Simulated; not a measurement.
**ScPd3: computed properties**

All numbers below come from DFT r2SCAN, scalar-relativistic, plane waves, PAW.

Settings: cutoff 500 eV, Γ-centred mesh 10×10×10 on the computed 4-atom cell, Gaussian smearing of 0.10 eV; no spin polarisation.

The structure is relaxed at this level of theory with its symmetry kept. Whether it is the stable form of this composition wasn't checked.

```xyz
4
Lattice="3.9741 0.0000 0.0000 0.0000 3.9741 0.0000 0.0000 0.0000 3.9741" Properties=species:S:1:pos:R:3 pbc="T T T"
Sc    0.0000    0.0000    0.0000
Pd    0.0000    1.9871    1.9871
Pd    1.9871    0.0000    1.9871
Pd    1.9871    1.9871    0.0000
```

| Property | Result |
| --- | --- |
| Space group | Pm-3m (No. 221) |
| Volume per atom | 105.9 bohr³ |
| Generalised Kohn–Sham band gap | none (metal) |
| Density of states at the Fermi level | 2.72 states/eV per cell |
| Löwdin character within 0.5 eV of the Fermi level | Pd 4d 61 %, Sc 3d 18 %, Sc 4s 10 %, unprojected 11 % |
| Bulk modulus | 159 GPa |
| Its pressure derivative | 4.9 |
| Bader charges (e) | Sc (1 in the cell) 1.66, Pd (3 in the cell) -0.55 |

Cost: 9 runs of about 3.5 core-minutes in all, on Arm Neoverse V2 (shared hosts).